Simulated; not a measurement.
**What a strained WO2 layer does to its nuclei**

Cell: a refined structure from the COD, its atoms then relaxed with PBE in this cell.

```
CELL_PARAMETERS angstrom
5.57690 0.00000 0.00000
0.00000 4.89860 0.00000
-2.89005 0.00000 4.87166
ATOMIC_POSITIONS crystal
W 0.23042 0.99335 0.01442
W 0.76958 0.49335 0.48558
W 0.76958 0.00665 0.98558
W 0.23042 0.50665 0.51442
O 0.11348 0.21999 0.23509
O 0.88652 0.71999 0.26491
O 0.88652 0.78001 0.76491
O 0.11348 0.28001 0.73509
O 0.39063 0.69832 0.29749
O 0.60937 0.19832 0.20251
O 0.60937 0.30168 0.70251
O 0.39063 0.80168 0.79749
```

Sites (sets of like atoms) are named by element and the number of their first atom in this list.

The numbers come from a DFT calculation (PBE, plane waves and PAW, scalar-relativistic, collinear spin, 420 eV cutoff, Γ-centred 8×8×8 k-points, Fermi–Dirac smearing 0.05 eV). Start moments as typed (μB): 2 on each W, none on the rest.

The cell is stretched along z (the third Cartesian axis of the run's cell), x and y held, and the ions relax again each time.

```
strain along z (%)  W: V along z (10²¹ V/m²)  O5: V along z (10²¹ V/m²)  O9: V along z (10²¹ V/m²)
                -3                      5.45                       0.24                      -0.42
                -2                      4.89                       0.26                      -0.39
                -1                      4.39                       0.31                      -0.35
                 0                      3.89                       0.38                      -0.29
                +1                      3.30                       0.49                      -0.18
                +2                      2.97                       0.58                      -0.09
                +3                         ?                          ?                          ?
```

Task: Estimate the row at +3 % from the others.

Result: W: 2.62; O5: 0.69; O9: 0.01. Worked for W: a straight line through the other 6 rows has a slope of -0.505 × 10²¹ V/m² per per cent of strain and gives 2.38 at +3 %, against 2.62 from the run; over all rows the step per per cent runs from -0.56 at the compressed end to -0.36 at the stretched end, so the response isn't a straight line. Worked for O5: a straight line through the other 6 rows has a slope of 0.070 × 10²¹ V/m² per per cent of strain and gives 0.62 at +3 %, against 0.69 from the run; over all rows the step per per cent runs from 0.023 at the compressed end to 0.11 at the stretched end, so the response isn't a straight line.

At this cell the PBE pressure is 6 GPa, so with PBE the cell would grow if it were relaxed. The run finds no gap above 0.1 eV (a metal, or nearly one), so the gradients can move by 10 % or more with the k-mesh. Without spin–orbit coupling the gradients at and beside W can be off by some per cent, at some sites by more. The start moments die out, and the run ends without spin.

Run times: 7 timed runs behind this (inputs of 12 atoms) took 2.1 to 4.1 min of wall time each (median 3.2 min), on 4 threads of Arm Neoverse V2 or Intel Xeon Platinum 8259CL (Skylake/Cascade Lake). Launch command: `dft run input.yaml --threads 4 --pin off --max-ram 8192MiB --backend cpu --events-out ev --progress --plain --runs-dir out`. The hosts were shared with other jobs. The program was a development build.
